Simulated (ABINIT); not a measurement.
# ScS: band structure with SCAN

The system is ScS.

```
CELL_PARAMETERS angstrom
0.00000 2.58300 2.58300
2.58300 0.00000 2.58300
2.58300 2.58300 0.00000
ATOMIC_POSITIONS crystal
Sc 0.50000 0.50000 0.50000
S 0.00000 0.00000 0.00000
```

```
Program             : ABINIT 10.8.3 (patched build)
Task                : band structure
Functional          : SCAN
Potentials or basis : JTH PAW PBE v2.0
Cutoff              : 653 eV
k mesh              : 9 × 9 × 9
Occupations         : fermi-dirac, width 0.05 eV
Spin                : no spin polarisation
Fine-grid cutoff    : 1251.72 eV
```

```
Pressure                                              : 2.6 GPa
Band gap on the k mesh                                : none (metal or under the smearing width)
Valence electrons inside the program's atomic spheres : Sc 9.23; S 3.70
```

Levels at the corners of the path, in eV from the Fermi level:
| point | band 6 | band 7 | band 8 | band 9 | band 10 | band 11 |
| --- | --- | --- | --- | --- | --- | --- |
| Γ | -3.44 | -3.44 | -3.44 | -0.33 | -0.33 | -0.33 |
| X | -6.94 | -4.73 | -4.73 | -2.28 | 1.13 | 2.41 |
| W | -6.28 | -6.28 | -5.91 | 0.82 | 0.82 | 2.10 |
| K | -6.63 | -6.38 | -5.16 | -0.50 | 2.06 | 2.24 |
| Γ | -3.44 | -3.44 | -3.44 | -0.33 | -0.33 | -0.33 |
| L | -8.06 | -5.48 | -5.48 | 1.86 | 1.86 | 2.14 |
| U | -6.63 | -6.38 | -5.16 | -0.50 | 2.06 | 2.24 |
| W | -6.28 | -6.28 | -5.91 | 0.82 | 0.82 | 2.10 |
| L | -8.06 | -5.48 | -5.48 | 1.86 | 1.86 | 2.14 |
| K | -6.63 | -6.38 | -5.16 | -0.50 | 2.06 | 2.24 |

It took 5.3 min on 1 thread of Arm Neoverse V1, on a shared host, peak memory 0.15 GiB.

Caveat: the PAW data sets were made with another functional, which shifts forces and pressure a little.
